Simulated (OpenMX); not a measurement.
**MnO under changes of volume**

One of the cells (10.999 Å³/atom); the others are scaled copies at fixed shape and fractional positions:

```
Mn O
1.0
     0.00000    2.22391    2.22391
     2.22391    0.00000    2.22391
     2.22391    2.22391    0.00000
Mn O
1 1
Direct
  0.00000 0.00000 0.00000
  0.50000 0.50000 0.50000
```

The cell is a database's computed one.

| Item | Value |
| --- | --- |
| Program | OpenMX 3.8.5 |
| Functional | LDA |
| Potentials or basis | OpenMX 2013 LDA set, Mn6.0-s3p2d2, O6.0-s2p2d1, fixed grid of 30 × 30 × 30 points |
| k mesh | 11 × 11 × 11 |
| Occupations | fermi-dirac, width 0.05 eV |
| Spin | collinear spin, ferromagnetic start |
| Starting moments | [4.0, 0.0] μB |

```tsv
volume (Å³/atom)	energy over the lowest point (meV/atom)	moment (μB per cell)
10.339	0.00	4.41
10.559	14.31	4.48
10.779	31.20	4.54
10.999	51.40	4.59
11.219	73.27	4.68
11.439	95.92	4.75
11.659	?	?
```

Q: What does the run at 11.659 Å³/atom give?

A: Energy over the lowest point 120.82 meV/atom; moment 4.78 μB per cell.

Worked out: A Birch-Murnaghan fit of order 3 (a polynomial in V^(-2/3)) to the other rows has no minimum within the range. It gives 119.46 meV/atom at 11.659 Å³/atom, against the run's 120.82. A parabola through the other rows of the moment, of slope 0.373 μB per Å³/atom there, extrapolates to 4.83 μB, against the run's 4.78.

Energies are extrapolated to zero smearing.

Caveats: the basis of atomic orbitals isn't converged, which shifts pressures, moduli and gaps; a cell with one magnetic atom can't hold antiferromagnetic order, which such compounds often take.

Timing: 7 timed runs behind this (LDA single point; inputs of 2 atoms) took 3.6 to 4.8 min of wall time each (median 3.7 min), on one thread of Intel Xeon Platinum 8488C (Sapphire Rapids). Launch command: `openmx MnO.dat -nt 1 > MnO.std`. The hosts were shared, so the times are rough.
